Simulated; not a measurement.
GaFe (P-6m2); field of 1000 T on the spins.

```yaml
crystal:
  lattice:
    - [2.74813, 0.00000, 0.00000]
    - [-1.37407, 2.37995, 0.00000]
    - [0.00000, 0.00000, 4.03078]
  atoms:
    - { symbol: Ga, position: [0.00000, 0.00000, 0.50000] }
    - { symbol: Fe, position: [0.66667, 0.33333, 0.00000] }
```

Geometry: a structure from the Materials Project; nothing is relaxed.

Functional, mesh and filling: PBE, 14×14×8 k mesh, Fermi–Dirac smearing of 0.03 eV. PAW means the program on its default frozen-core files. Site moments are integrated in spheres about the atoms. Start moments (μB): Fe2 2.1.

The self-consistent cycle went as follows.

```tsv
iteration	Harris–Foulkes energy less the last (meV)	density residual (eV)	M (μB)	∫|m| (μB)
1	-391.567	2.4e+00	1.8481	1.9816
2	-168.273	5.8e-01	1.9416	2.1589
3	18.581	1.1e-01	1.9748	2.2309
4	41.717	6.0e-03	2.0109	2.2853
5	28.281	2.1e-03	2.0327	2.3144
6	17.653	3.2e-04	2.0435	2.3297
7	9.649	1.2e-04	2.0505	2.3391
8	-6.348	5.0e-02	2.1084	2.3965
9	1.518	1.9e-04	2.0718	2.3643
10	-0.004	5.7e-05	2.1042	2.4003
11	0.002	2.2e-06	2.1059	2.4025
12	0.003	1.3e-06	2.1063	2.4028
13	0.000	1.0e-07	2.1068	2.4034
14	0.000	9.5e-09	2.1071	2.4037
15	0.000	2.2e-09	2.1072	2.4038
16	0.000	2.7e-09	2.1072	2.4038
17	0.000	9.5e-11	2.1072	2.4038
```

Site moments (μB): Ga1 -0.06, Fe2 2.23. Cell moment 2.11 μB.

The runs typed with the search for lower states off end where their start leads. None of this fixes the real material's magnetic order: only patterns that fit the cell were computed, at zero temperature, with a functional that can overstate moments.

The run behind this (2 atoms in its input) took 13 s of wall time on one thread of Intel Xeon Platinum 8488C (Sapphire Rapids), with a peak memory of 0.47 GiB. The command was `dft run input.yaml --threads 1 --pin off --max-ram 3072MiB --backend cpu --events-out ev --progress --plain --runs-dir out`. The host was shared with other jobs. The program was a development build.
